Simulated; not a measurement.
Mechanical response of SiOs (Pm-3m)

```yaml
crystal:
  lattice:
    - [2.93585, 0.00000, 0.00000]
    - [0.00000, 2.93585, 0.00000]
    - [0.00000, 0.00000, 2.93585]
  atoms:
    - { symbol: Si, position: [0.50000, 0.50000, 0.50000] }
    - { symbol: Os, position: [0.00000, 0.00000, 0.00000] }
```

Level of theory, where no other is named: r²SCAN, all-electron LAPW, scalar-relativistic. k mesh 14×14×14, Fermi-Dirac smearing of 0.080 eV, basis error target 0.5 meV/atom. The cell was relaxed by PAW under this functional. The structure is one entry of a database and needn't be the stable phase.

The cell is cubic and carries a residual pressure of 0.06 GPa at this level. Each strain component that symmetry leaves independent is applied at ±0.005, the ions relax wherever a strain frees them, and the stress (tension positive, GPa) is read. Shears are engineering strains, γ = 2ε.

```csv
strain,size,σxx,σyy,σzz,σyz,σxz,σxy
xx,-0.005,-3.2038,-0.8917,-0.8917,0.0000,0.0000,0.0000
xx,+0.005,2.9733,0.7555,0.7555,0.0000,0.0000,0.0000
yz,-0.005,-0.0622,-0.0669,-0.0669,-0.5282,0.0000,0.0000
yz,+0.005,-0.0622,-0.0669,-0.0669,0.5282,0.0000,0.0000
```

A central difference gives one constant, for example C11 ≈ (2.9733 − (-3.2038))/(0.01) = 617.7 GPa; the program then imposes the crystal's symmetry on the whole matrix.

What are the independent elastic constants?

C11 = 617.7, C12 = 164.7, C44 = 105.6 GPa.

Do they meet the Born conditions?

C11 − C12 = 453.0, C11 + 2C12 = 947.2 and C44 = 105.6 GPa must all be positive, so the crystal is elastically stable; that says nothing yet of its phonons.

What moduli does a random aggregate of grains have?

B = (C11 + 2C12)/3 = 315.7 GPa. G_V = (C11 − C12 + 3C44)/5 = 154.0 and G_R = 5(C11 − C12)C44/(4C44 + 3(C11 − C12)) = 134.3, so G_H = 144.1 GPa. Then E = 9BG/(3B + G) = 375.3 GPa, ν = (3B − 2G)/(6B + 2G) = 0.302 and B/G = 2.19, on the ductile side of Pugh's 1.75 (a rule of thumb).

With the density of 14.326 g/cm³, how fast does sound travel, and what Debye temperature follows?

```csv
direction,slow (m/s),middle (m/s),fast (m/s)
[100],2715,2715,6566
[110],2715,3976,5889
[111],3605,3605,5645
```

The mean of v⁻³ over directions and branches gives v_m = 3498 m/s and θ_D = (ħ/k_B) v_m (6π²n)^(1/3) = 447 K, n being atoms per volume. Young's modulus spans 285 to 548 GPa over directions, and the universal anisotropy index is 0.73.

How far do the constants move if PAW replaces LAPW in the same cell?

```
constant  LAPW (GPa)  PAW (GPa)  difference
     C11       617.7      619.2         1.5
     C12       164.7      165.4         0.7
     C44       105.6      105.7         0.1
```

Limits of these numbers: responses of metals move with mesh and smearing; no spin-orbit coupling on heavy atoms; the frozen-core PAW files of the compared runs were fitted under PBE, their cores solved anew for this functional.

Run times: of two timed runs behind this (r2SCAN elastic-constant; inputs of 2 atoms), the shorter needed 70 s of wall time and the longer 8.3 min, on one thread of Intel Xeon Platinum 8259CL (Skylake/Cascade Lake). Launch command: `dft run input.yaml --threads 1 --pin off --max-ram 2560MiB --backend cpu --events-out ev --progress --plain --runs-dir out`. The hosts were shared, so the times are rough. The program was a development build.
